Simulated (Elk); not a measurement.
**Eigenvalues along a path: In₂Au, speed of light × 2**

```yaml
crystal:
  lattice:
    - [0.00000, 3.25100, 3.25100]
    - [3.25100, 0.00000, 3.25100]
    - [3.25100, 3.25100, 0.00000]
  atoms:
    - { symbol: In, position: [0.25000, 0.25000, 0.25000] }
    - { symbol: In, position: [0.75000, 0.75000, 0.75000] }
    - { symbol: Au, position: [0.00000, 0.00000, 0.00000] }
```

The cell is entry 9009001 of the Crystallography Open Database, unrelaxed.

All numbers are PBEsol results (with spin–orbit coupling) from Elk 11.2.3 (with local patches), with a Γ-centred 8×8×8 k mesh, Fermi–Dirac smearing of 0.054 eV, R·Kmax = 7.5, lmax = 8, sphere radii In 2.43, Au 2.62 bohr, no spin polarisation. Methods: all-electron APW+lo with Dirac cores.

This run: speed of light scaled by 2.

The speed of light is scaled for the sake of the experiment; factors under 1 make relativity stronger than in nature.

Elk adds spin–orbit coupling in a second variation, which leaves splittings of heavy p states low (gaps of thallium halides came out 0.2 eV above those of Dirac's equation). Elk's basis wasn't converged run by run.

Path points, in fractions of the reciprocal vectors: Γ (0.000, 0.000, 0.000), X (0.500, 0.000, 0.500), U (0.625, 0.250, 0.625), K (0.375, 0.375, 0.750), L (0.500, 0.500, 0.500), W (0.500, 0.250, 0.750). The distance column jumps between branches of the path. Levels in eV from the Fermi level; bands 33 to 86, counted from the lowest band of the run. The gap is zero.

```
# k(1/Å) point b33 b34 b35 b36 b37 b38 b39 b40 b41 b42 b43 b44 b45 b46 b47 b48 b49 b50 b51 b52 b53 b54 b55 b56 b57 b58 b59 b60 b61 b62 b63 b64 b65 b66 b67 b68 b69 b70 b71 b72 b73 b74 b75 b76 b77 b78 b79 b80 b81 b82 b83 b84 b85 b86
0.000 Γ -15.84 -15.84 -15.84 -15.84 -15.71 -15.71 -15.71 -15.71 -15.57 -15.57 -15.42 -15.42 -15.42 -15.42 -15.32 -15.32 -15.17 -15.17 -15.17 -15.17 -9.62 -9.62 -6.70 -6.70 -6.70 -6.70 -6.48 -6.48 -5.80 -5.80 -5.80 -5.80 0.96 0.96 2.57 2.57 2.61 2.61 2.61 2.61 3.50 3.50 3.82 3.82 3.82 3.82 5.16 5.16 5.24 5.24 5.24 5.24 5.92 5.92
0.138 - -15.84 -15.84 -15.83 -15.83 -15.73 -15.73 -15.72 -15.72 -15.58 -15.58 -15.42 -15.42 -15.42 -15.42 -15.32 -15.32 -15.21 -15.21 -15.18 -15.18 -9.54 -9.54 -6.71 -6.71 -6.68 -6.68 -6.48 -6.48 -5.82 -5.82 -5.80 -5.80 0.74 0.74 1.86 1.86 1.89 1.89 3.02 3.02 3.14 3.14 4.34 4.34 4.50 4.50 4.69 4.69 5.40 5.40 5.44 5.44 6.49 6.49
0.276 - -15.84 -15.84 -15.79 -15.79 -15.73 -15.73 -15.72 -15.72 -15.58 -15.58 -15.44 -15.44 -15.43 -15.43 -15.33 -15.33 -15.27 -15.27 -15.19 -15.19 -9.31 -9.31 -6.78 -6.78 -6.63 -6.63 -6.45 -6.45 -5.86 -5.86 -5.81 -5.81 0.38 0.38 0.84 0.84 0.88 0.88 1.88 1.88 3.92 3.92 3.97 3.97 5.14 5.14 5.29 5.29 6.18 6.18 6.22 6.22 7.60 7.60
0.414 - -15.83 -15.83 -15.74 -15.74 -15.73 -15.73 -15.70 -15.70 -15.56 -15.56 -15.45 -15.45 -15.44 -15.44 -15.35 -15.35 -15.34 -15.34 -15.20 -15.20 -8.91 -8.91 -6.88 -6.88 -6.55 -6.55 -6.37 -6.37 -5.91 -5.91 -5.82 -5.82 -0.11 -0.11 -0.06 -0.06 0.08 0.08 0.39 0.39 3.35 3.35 5.19 5.19 5.79 5.79 5.93 5.93 7.39 7.39 7.45 7.45 8.92 8.92
0.552 - -15.82 -15.82 -15.75 -15.75 -15.69 -15.69 -15.68 -15.68 -15.54 -15.54 -15.46 -15.46 -15.45 -15.45 -15.42 -15.42 -15.35 -15.35 -15.20 -15.20 -8.37 -8.37 -6.99 -6.99 -6.45 -6.45 -6.25 -6.25 -5.96 -5.96 -5.82 -5.82 -1.14 -1.14 -0.90 -0.90 -0.88 -0.88 -0.12 -0.12 2.96 2.96 6.52 6.52 6.58 6.58 6.66 6.66 8.73 8.73 8.79 8.79 9.67 9.67
0.690 - -15.81 -15.81 -15.76 -15.76 -15.69 -15.69 -15.65 -15.65 -15.51 -15.51 -15.48 -15.48 -15.46 -15.46 -15.44 -15.44 -15.35 -15.35 -15.20 -15.20 -7.70 -7.70 -7.09 -7.09 -6.35 -6.35 -6.13 -6.13 -5.98 -5.98 -5.81 -5.81 -2.51 -2.51 -1.55 -1.55 -1.53 -1.53 -0.25 -0.25 2.72 2.72 7.37 7.37 7.51 7.51 8.03 8.03 9.83 9.83 10.02 10.02 10.10 10.10
0.828 - -15.81 -15.81 -15.77 -15.77 -15.71 -15.71 -15.64 -15.64 -15.50 -15.50 -15.50 -15.50 -15.48 -15.48 -15.42 -15.42 -15.35 -15.35 -15.20 -15.20 -7.16 -7.16 -7.01 -7.01 -6.27 -6.27 -6.03 -6.03 -5.99 -5.99 -5.80 -5.80 -3.66 -3.66 -1.97 -1.97 -1.96 -1.96 -0.32 -0.32 2.59 2.59 8.23 8.23 8.37 8.37 9.32 9.32 9.96 9.96 10.90 10.90 10.97 10.97
0.966 X -15.80 -15.80 -15.77 -15.77 -15.72 -15.72 -15.64 -15.64 -15.51 -15.51 -15.50 -15.50 -15.48 -15.48 -15.41 -15.41 -15.35 -15.35 -15.21 -15.21 -7.18 -7.18 -6.65 -6.65 -6.13 -6.13 -6.06 -6.06 -6.00 -6.00 -5.78 -5.78 -4.20 -4.20 -2.12 -2.12 -2.11 -2.11 -0.34 -0.34 2.55 2.55 8.69 8.69 8.84 8.84 9.91 9.91 10.02 10.02 10.96 10.96 11.14 11.14
1.080 - -15.80 -15.80 -15.76 -15.76 -15.72 -15.72 -15.64 -15.64 -15.50 -15.50 -15.49 -15.49 -15.48 -15.48 -15.41 -15.41 -15.36 -15.36 -15.21 -15.21 -7.17 -7.17 -6.63 -6.63 -6.34 -6.34 -6.03 -6.03 -5.86 -5.86 -5.69 -5.69 -4.22 -4.22 -2.55 -2.55 -2.03 -2.03 0.03 0.03 2.77 2.77 8.13 8.13 8.37 8.37 9.91 9.91 10.06 10.06 10.59 10.59 10.72 10.72
1.194 - -15.78 -15.78 -15.74 -15.74 -15.72 -15.72 -15.64 -15.64 -15.50 -15.50 -15.50 -15.50 -15.48 -15.48 -15.40 -15.40 -15.36 -15.36 -15.24 -15.24 -7.16 -7.16 -6.65 -6.65 -6.46 -6.46 -6.05 -6.05 -5.86 -5.86 -5.33 -5.33 -4.32 -4.32 -3.25 -3.25 -1.78 -1.78 0.58 0.58 3.45 3.45 7.21 7.21 7.55 7.55 9.03 9.03 9.75 9.75 9.78 9.78 11.62 11.62
1.308 U -15.76 -15.76 -15.72 -15.72 -15.72 -15.72 -15.65 -15.65 -15.51 -15.51 -15.49 -15.49 -15.47 -15.47 -15.39 -15.39 -15.38 -15.38 -15.29 -15.29 -7.18 -7.18 -6.78 -6.78 -6.39 -6.39 -6.08 -6.08 -5.90 -5.90 -4.88 -4.88 -4.68 -4.68 -3.62 -3.62 -1.39 -1.39 1.00 1.00 4.54 4.54 6.32 6.32 6.65 6.65 8.10 8.10 8.93 8.93 9.35 9.35 11.26 11.26
1.900 K -15.76 -15.76 -15.72 -15.72 -15.72 -15.72 -15.65 -15.65 -15.51 -15.51 -15.49 -15.49 -15.47 -15.47 -15.39 -15.39 -15.38 -15.38 -15.29 -15.29 -7.18 -7.18 -6.78 -6.78 -6.39 -6.39 -6.08 -6.08 -5.90 -5.90 -4.88 -4.88 -4.68 -4.68 -3.62 -3.62 -1.39 -1.39 1.00 1.00 4.54 4.54 6.32 6.32 6.65 6.65 8.10 8.10 8.93 8.93 9.35 9.35 11.26 11.26
2.028 - -15.74 -15.74 -15.71 -15.71 -15.69 -15.69 -15.66 -15.66 -15.52 -15.52 -15.49 -15.49 -15.45 -15.45 -15.41 -15.41 -15.36 -15.36 -15.35 -15.35 -7.29 -7.29 -6.91 -6.91 -6.34 -6.34 -6.09 -6.09 -5.94 -5.94 -5.27 -5.27 -4.29 -4.29 -3.52 -3.52 -0.81 -0.81 1.38 1.38 5.43 5.43 5.68 5.68 6.02 6.02 7.25 7.25 8.02 8.02 8.66 8.66 10.86 10.86
2.156 - -15.74 -15.74 -15.69 -15.69 -15.68 -15.68 -15.66 -15.66 -15.51 -15.51 -15.47 -15.47 -15.45 -15.45 -15.44 -15.44 -15.39 -15.39 -15.33 -15.33 -7.59 -7.59 -6.97 -6.97 -6.39 -6.39 -6.11 -6.11 -5.99 -5.99 -5.62 -5.62 -3.61 -3.61 -3.09 -3.09 -0.10 -0.10 1.78 1.78 4.64 4.64 4.79 4.79 6.36 6.36 7.18 7.18 7.82 7.82 7.86 7.86 10.54 10.54
2.284 - -15.76 -15.76 -15.71 -15.71 -15.68 -15.68 -15.66 -15.66 -15.52 -15.52 -15.46 -15.46 -15.46 -15.46 -15.43 -15.43 -15.38 -15.38 -15.30 -15.30 -8.07 -8.07 -6.97 -6.97 -6.48 -6.48 -6.20 -6.20 -5.97 -5.97 -5.73 -5.73 -2.84 -2.84 -2.40 -2.40 0.69 0.69 2.24 2.24 3.96 3.96 4.03 4.03 5.78 5.78 6.45 6.45 7.05 7.05 9.30 9.30 10.45 10.45
2.412 - -15.78 -15.78 -15.72 -15.72 -15.70 -15.70 -15.69 -15.69 -15.54 -15.54 -15.46 -15.46 -15.44 -15.44 -15.37 -15.37 -15.35 -15.35 -15.26 -15.26 -8.58 -8.58 -6.92 -6.92 -6.54 -6.54 -6.29 -6.29 -5.93 -5.93 -5.78 -5.78 -1.98 -1.98 -1.51 -1.51 1.53 1.53 2.77 2.77 3.28 3.28 3.49 3.49 5.31 5.31 5.84 5.84 6.33 6.33 9.17 9.17 9.71 9.71
2.540 - -15.81 -15.81 -15.76 -15.76 -15.73 -15.73 -15.71 -15.71 -15.56 -15.56 -15.45 -15.45 -15.44 -15.44 -15.35 -15.35 -15.30 -15.30 -15.23 -15.23 -9.02 -9.02 -6.85 -6.85 -6.59 -6.59 -6.38 -6.38 -5.89 -5.89 -5.81 -5.81 -1.05 -1.05 -0.45 -0.45 2.37 2.37 2.72 2.72 3.09 3.09 3.36 3.36 4.97 4.97 5.37 5.37 5.71 5.71 7.60 7.60 9.18 9.18
2.668 - -15.83 -15.83 -15.81 -15.81 -15.73 -15.73 -15.72 -15.72 -15.58 -15.58 -15.44 -15.44 -15.43 -15.43 -15.33 -15.33 -15.25 -15.25 -15.21 -15.21 -9.35 -9.35 -6.76 -6.76 -6.65 -6.65 -6.45 -6.45 -5.84 -5.84 -5.81 -5.81 -0.10 -0.10 0.71 0.71 2.33 2.33 2.81 2.81 3.12 3.12 3.91 3.91 4.78 4.78 5.12 5.12 5.17 5.17 6.21 6.21 7.71 7.71
2.797 - -15.84 -15.84 -15.83 -15.83 -15.73 -15.73 -15.72 -15.72 -15.58 -15.58 -15.43 -15.43 -15.42 -15.42 -15.32 -15.32 -15.20 -15.20 -15.18 -15.18 -9.56 -9.56 -6.71 -6.71 -6.68 -6.68 -6.48 -6.48 -5.81 -5.81 -5.80 -5.80 0.69 0.69 1.88 1.88 2.29 2.29 2.65 2.65 3.56 3.56 4.00 4.00 4.41 4.41 4.96 4.96 5.13 5.13 5.40 5.40 6.48 6.48
2.925 Γ -15.84 -15.84 -15.84 -15.84 -15.71 -15.71 -15.71 -15.71 -15.57 -15.57 -15.42 -15.42 -15.42 -15.42 -15.32 -15.32 -15.17 -15.17 -15.17 -15.17 -9.62 -9.62 -6.70 -6.70 -6.70 -6.70 -6.48 -6.48 -5.80 -5.80 -5.80 -5.80 0.96 0.96 2.57 2.57 2.61 2.61 2.61 2.61 3.50 3.50 3.82 3.82 3.82 3.82 5.16 5.16 5.24 5.24 5.24 5.24 5.92 5.92
3.064 - -15.83 -15.83 -15.83 -15.83 -15.73 -15.73 -15.72 -15.72 -15.58 -15.58 -15.43 -15.43 -15.43 -15.43 -15.32 -15.32 -15.20 -15.20 -15.19 -15.19 -9.54 -9.54 -6.72 -6.72 -6.68 -6.68 -6.48 -6.48 -5.81 -5.81 -5.80 -5.80 0.59 0.59 2.04 2.04 2.28 2.28 2.34 2.34 3.82 3.82 4.01 4.01 4.28 4.28 5.03 5.03 5.20 5.20 5.24 5.24 6.59 6.59
3.204 - -15.81 -15.81 -15.81 -15.81 -15.72 -15.72 -15.71 -15.71 -15.57 -15.57 -15.43 -15.43 -15.43 -15.43 -15.33 -15.33 -15.23 -15.23 -15.23 -15.23 -9.30 -9.30 -6.78 -6.78 -6.64 -6.64 -6.44 -6.44 -5.85 -5.85 -5.81 -5.81 -0.62 -0.62 1.77 1.77 1.87 1.87 1.92 1.92 3.91 3.91 4.02 4.02 4.29 4.29 5.22 5.22 5.53 5.53 5.60 5.60 8.16 8.16
3.343 - -15.77 -15.77 -15.77 -15.77 -15.71 -15.71 -15.70 -15.70 -15.55 -15.55 -15.45 -15.45 -15.44 -15.44 -15.35 -15.35 -15.28 -15.28 -15.28 -15.28 -8.93 -8.93 -6.85 -6.85 -6.59 -6.59 -6.37 -6.37 -5.88 -5.88 -5.81 -5.81 -2.04 -2.04 1.30 1.30 1.42 1.42 2.07 2.07 3.67 3.67 3.72 3.72 3.86 3.86 5.94 5.94 6.31 6.31 6.39 6.39 10.07 10.07
3.483 - -15.72 -15.72 -15.72 -15.72 -15.70 -15.70 -15.68 -15.68 -15.53 -15.53 -15.46 -15.46 -15.46 -15.46 -15.38 -15.38 -15.33 -15.33 -15.33 -15.33 -8.47 -8.47 -6.86 -6.86 -6.55 -6.55 -6.29 -6.29 -5.91 -5.91 -5.79 -5.79 -3.38 -3.38 0.93 0.93 1.07 1.07 2.28 2.28 3.39 3.39 3.41 3.41 3.44 3.44 6.94 6.94 7.26 7.26 7.36 7.36 11.99 11.99
3.622 - -15.70 -15.70 -15.68 -15.68 -15.66 -15.66 -15.66 -15.66 -15.50 -15.50 -15.47 -15.47 -15.46 -15.46 -15.42 -15.42 -15.39 -15.39 -15.39 -15.39 -8.08 -8.08 -6.67 -6.67 -6.53 -6.53 -6.25 -6.25 -5.92 -5.92 -5.76 -5.76 -4.52 -4.52 0.69 0.69 0.84 0.84 2.51 2.51 3.06 3.06 3.20 3.20 3.21 3.21 8.15 8.15 8.27 8.27 8.33 8.33 11.46 11.46
3.762 L -15.69 -15.69 -15.67 -15.67 -15.65 -15.65 -15.64 -15.64 -15.48 -15.48 -15.45 -15.45 -15.45 -15.45 -15.45 -15.45 -15.43 -15.43 -15.43 -15.43 -7.94 -7.94 -6.53 -6.53 -6.39 -6.39 -6.24 -6.24 -5.94 -5.94 -5.75 -5.75 -5.10 -5.10 0.60 0.60 0.76 0.76 2.75 2.75 2.77 2.77 3.13 3.13 3.15 3.15 8.75 8.75 8.88 8.88 9.32 9.32 10.25 10.25
3.875 - -15.69 -15.69 -15.67 -15.67 -15.66 -15.66 -15.65 -15.65 -15.49 -15.49 -15.47 -15.47 -15.46 -15.46 -15.44 -15.44 -15.42 -15.42 -15.41 -15.41 -7.89 -7.89 -6.58 -6.58 -6.41 -6.41 -6.20 -6.20 -5.92 -5.92 -5.71 -5.71 -5.10 -5.10 0.08 0.08 0.45 0.45 2.37 2.37 2.98 2.98 3.61 3.61 3.89 3.89 8.32 8.32 8.65 8.65 9.14 9.14 10.66 10.66
3.989 - -15.70 -15.70 -15.68 -15.68 -15.67 -15.67 -15.66 -15.66 -15.50 -15.50 -15.48 -15.48 -15.46 -15.46 -15.43 -15.43 -15.39 -15.39 -15.39 -15.39 -7.74 -7.74 -6.70 -6.70 -6.39 -6.39 -6.15 -6.15 -5.89 -5.89 -5.54 -5.54 -5.09 -5.09 -0.94 -0.94 -0.19 -0.19 2.32 2.32 3.08 3.08 4.83 4.83 4.97 4.97 7.56 7.56 7.94 7.94 9.28 9.28 10.97 10.97
4.103 - -15.72 -15.72 -15.70 -15.70 -15.67 -15.67 -15.66 -15.66 -15.50 -15.50 -15.48 -15.48 -15.45 -15.45 -15.42 -15.42 -15.37 -15.37 -15.36 -15.36 -7.52 -7.52 -6.81 -6.81 -6.36 -6.36 -6.12 -6.12 -5.91 -5.91 -5.24 -5.24 -5.05 -5.05 -1.96 -1.96 -0.96 -0.96 2.55 2.55 3.19 3.19 6.09 6.09 6.12 6.12 6.98 6.98 7.13 7.13 9.65 9.65 11.16 11.16
4.217 - -15.73 -15.73 -15.71 -15.71 -15.68 -15.68 -15.67 -15.67 -15.51 -15.51 -15.49 -15.49 -15.45 -15.45 -15.41 -15.41 -15.35 -15.35 -15.35 -15.35 -7.27 -7.27 -6.89 -6.89 -6.34 -6.34 -6.07 -6.07 -5.95 -5.95 -4.98 -4.98 -4.85 -4.85 -2.89 -2.89 -1.70 -1.70 2.92 2.92 3.33 3.33 6.11 6.11 6.33 6.33 7.24 7.24 7.88 7.88 10.20 10.20 11.37 11.37
4.331 - -15.74 -15.74 -15.72 -15.72 -15.69 -15.69 -15.67 -15.67 -15.51 -15.51 -15.49 -15.49 -15.44 -15.44 -15.40 -15.40 -15.33 -15.33 -15.33 -15.33 -7.07 -7.07 -6.94 -6.94 -6.33 -6.33 -6.02 -6.02 -5.97 -5.97 -4.75 -4.75 -4.49 -4.49 -3.70 -3.70 -2.29 -2.29 3.31 3.31 3.45 3.45 5.71 5.71 5.75 5.75 8.15 8.15 9.26 9.26 10.96 10.96 11.52 11.52
4.445 W -15.74 -15.74 -15.73 -15.73 -15.69 -15.69 -15.67 -15.67 -15.51 -15.51 -15.49 -15.49 -15.44 -15.44 -15.40 -15.40 -15.33 -15.33 -15.33 -15.33 -7.01 -7.01 -6.93 -6.93 -6.33 -6.33 -6.03 -6.03 -5.95 -5.95 -4.38 -4.38 -4.31 -4.31 -4.28 -4.28 -2.55 -2.55 3.50 3.50 3.51 3.51 5.45 5.45 5.61 5.61 8.56 8.56 10.13 10.13 11.18 11.18 11.27 11.27
4.566 - -15.76 -15.76 -15.72 -15.72 -15.71 -15.71 -15.65 -15.65 -15.51 -15.51 -15.49 -15.49 -15.46 -15.46 -15.39 -15.39 -15.36 -15.36 -15.29 -15.29 -7.08 -7.08 -6.83 -6.83 -6.39 -6.39 -6.03 -6.03 -5.92 -5.92 -4.84 -4.84 -4.31 -4.31 -3.73 -3.73 -2.49 -2.49 2.22 2.22 4.37 4.37 4.89 4.89 6.83 6.83 8.58 8.58 10.10 10.10 11.08 11.08 11.30 11.30
4.687 - -15.78 -15.78 -15.74 -15.74 -15.71 -15.71 -15.64 -15.64 -15.51 -15.51 -15.49 -15.49 -15.47 -15.47 -15.40 -15.40 -15.36 -15.36 -15.24 -15.24 -7.13 -7.13 -6.67 -6.67 -6.47 -6.47 -6.02 -6.02 -5.87 -5.87 -5.30 -5.30 -4.26 -4.26 -3.10 -3.10 -2.35 -2.35 1.07 1.07 3.43 3.43 6.34 6.34 8.25 8.25 8.65 8.65 10.03 10.03 10.90 10.90 11.22 11.22
4.807 - -15.80 -15.80 -15.75 -15.75 -15.71 -15.71 -15.64 -15.64 -15.50 -15.50 -15.49 -15.49 -15.48 -15.48 -15.41 -15.41 -15.36 -15.36 -15.21 -15.21 -7.17 -7.17 -6.63 -6.63 -6.36 -6.36 -6.03 -6.03 -5.86 -5.86 -5.68 -5.68 -4.22 -4.22 -2.47 -2.47 -2.19 -2.19 0.12 0.12 2.79 2.79 7.79 7.79 8.73 8.73 9.75 9.75 9.95 9.95 10.56 10.56 11.10 11.10
4.928 X -15.80 -15.80 -15.77 -15.77 -15.72 -15.72 -15.64 -15.64 -15.51 -15.51 -15.50 -15.50 -15.48 -15.48 -15.41 -15.41 -15.35 -15.35 -15.21 -15.21 -7.18 -7.18 -6.65 -6.65 -6.13 -6.13 -6.06 -6.06 -6.00 -6.00 -5.78 -5.78 -4.20 -4.20 -2.12 -2.12 -2.11 -2.11 -0.34 -0.34 2.55 2.55 8.69 8.69 8.84 8.84 9.91 9.91 10.02 10.02 10.96 10.96 11.14 11.14
```

Time and hardware: the Elk run behind this (3 atoms in its input) took 2.8 min of wall time on one thread of Arm Neoverse V1. The command was `OMP_NUM_THREADS=1 elk`. The host was shared with other jobs, which can slow a run.
